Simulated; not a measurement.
Structures of InBi: which is lowest?

Plane-wave DFT with scalar-relativistic PAW potentials, cutoff 420 eV, Γ-centred meshes chosen by cell and gap, Gaussian smearing with energies taken to zero width. Every cell was relaxed (cell and atoms) in a run of its own, within the symmetry of its start. Functional: PBEsol.

Relaxed structures (starts from databases or built by putting these elements on another compound's sites):
A. P4/nmm, 4 atoms in the computed cell, a = 4.896 Å, c = 4.871 Å; sites (symmetry × multiplicity) In -4m2 × 2, Bi 4mm × 2; start: database
B. F-43m, 2 atoms in the computed cell, a = 6.721 Å; sites (symmetry × multiplicity) In -43m × 4, Bi -43m × 4; start: database

Problem. Rank them by energy. Could pressure change the order?

Solution.
| structure | group | E − E(lowest) (meV/atom) | V (Å³/atom) | gap on mesh (eV) |
| --- | --- | --- | --- | --- |
| A | P4/nmm | 0.0 | 29.19 | 0.00 |
| B | F-43m | 65 | 37.95 | 0.00 |

A is lowest, 65 meV/atom under B. The lowest is also the densest of these, so pressure wouldn't bring one of the others in at first order. Other structures may lie lower than all of these, and vibrations aren't counted.

Spin-orbit coupling is left out, which matters for the bands of heavy elements. For Tl, Pb and Bi spin-orbit coupling shifts energies too.

Of two timed runs behind this (PBEsol cell relaxation; inputs of 2 to 4 atoms), the shorter took 49 s of wall time and the longer 2 min, on one thread of Intel Xeon Platinum 8488C (Sapphire Rapids), where recorded. Launch command of the longer: `dft run input.yaml --threads 1 --pin off --max-ram 2560MiB --backend cpu --events-out ev --progress --plain --runs-dir out`. Some hosts were shared, and the program was a development build.
